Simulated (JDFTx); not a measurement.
**HfS2 under changes of volume**

One of the cells (23.157 Å³/atom); the others are scaled copies at fixed shape and fractional positions:

```xyz
3
Lattice="3.6397 0.0000 0.0000 -1.8198 3.1520 0.0000 0.0000 0.0000 6.0556" Properties=species:S:1:pos:R:3 pbc="T T T"
Hf    0.0000    0.0000    0.0000
S     0.0000    2.1014    1.4294
S     1.8198    1.0507    4.6262
```

The cell is a database's computed one.

```yaml
Program: JDFTx 1.7.0 (patched build)
Functional: PBEsol
Potentials_or_basis: PseudoDojo-SR-PBEsol-0.4.1-standard with smoothed tails
Cutoff: 789 eV
Density_cutoff: 6313 eV
k_mesh: 8 × 8 × 5
Occupations: fermi-dirac, width 0.05 eV
Spin: no spin polarisation
```

| volume (Å³/atom) | energy over the lowest point (meV/atom) | pressure (GPa) | gap on the mesh (eV) | largest force (eV/Å) |
| --- | --- | --- | --- | --- |
| 21.768 | 14.24 | 4.8 | 1.07 | 0.768 |
| 22.231 | 3.88 | 2.4 | 1.09 | 0.478 |
| 22.694 | 0.00 | 0.3 | 1.12 | 0.209 |
| 23.157 | 1.96 | -1.6 | 1.14 | 0.043 |
| 23.620 | 9.20 | -3.4 | 1.16 | 0.275 |
| 24.084 | ? | ? | ? | ? |
| 24.547 | 37.48 | -6.3 | 1.19 | 0.694 |

Q: What does the run at 24.084 Å³/atom give?

A: Energy over the lowest point 21.19 meV/atom; pressure -4.9 GPa; gap on the mesh 1.18 eV; largest force 0.492 eV/Å.

Worked out: A Birch-Murnaghan fit of order 3 (a polynomial in V^(-2/3)) to the other rows has its minimum at 22.76 Å³/atom with B0 = V·E''(V) = 98 GPa and B' = 4.1 at fixed shape and positions, which overstates the stiffness. It gives 21.21 meV/atom at 24.084 Å³/atom, against the run's 21.19, and -dE/dV = -4.9 GPa, against -4.9. A straight line through the other rows of the gap, of slope 1.02 eV per unit of ln V, gives 1.18 eV, against the run's 1.18.

Energies are extrapolated to zero smearing.

Caveats: spin-orbit coupling is left out, which moves the levels of the heavy elements; an odd mesh through Γ misses points on the zone boundary, where band edges often lie; this functional lacks dispersion, which binds the layers, so the pressure and a relaxed spacing across them are unreliable.

Time and hardware: 7 timed runs behind this (PBEsol equation of state; inputs of 3 atoms) took 2.2 to 2.5 min of wall time each (median 2.2 min), on one thread of Arm Neoverse V2. Launch command: `jdftx -c 1 -i HfS2.in -o HfS2.out`. The hosts were shared, so the times are rough.
